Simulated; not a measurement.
## Ga: the effect of functional

Crystal: Ga.

```xyz
2
Lattice="1.3548 -3.9443 0.0000 1.3548 3.9443 0.0000 -0.1150 0.0000 3.2620" Properties=species:S:1:pos:R:3 pbc="T T T"
Ga    1.2685    2.9109    2.4465
Ga    1.3260   -2.9109    0.8155
```

This isn't the form of Ga at room conditions, which is orthorhombic.

The cell isn't the ideal one: volume scaled by 0.94.

Alike in all runs:

```yaml
Program: an electronic-structure code
Task: single point
Potentials_or_basis: all-electron LAPW, scalar-relativistic
Basis_error_allowed: 0.001 eV/atom
k_mesh: 10 × 10 × 8
Occupations: fermi-dirac, width 0.05 eV
Spin: no spin polarisation
```

```tsv
functional	cutoff	pressure (GPa)	largest force (eV/Å)
LDA	270 eV (chosen from the basis error)	-0.5	0.21
PBEsol	269 eV (chosen from the basis error)	?	?
r2SCAN	269 eV (chosen from the basis error)	2.7	0.24
```

Problem. What does the run with functional PBEsol give?

Solution. Pressure 1.9 GPa; largest force 0.22 eV/Å.

Wall-clock times with 2 atoms in the input: PBEsol single point, 39 s; LDA single point, 50 s; r2SCAN single point, 51 s. They ran on one thread of Intel Xeon at 2.7 GHz. The times give a sense of scale, and aren't a controlled comparison. The hosts were shared, so the times are rough. The program was a development build.
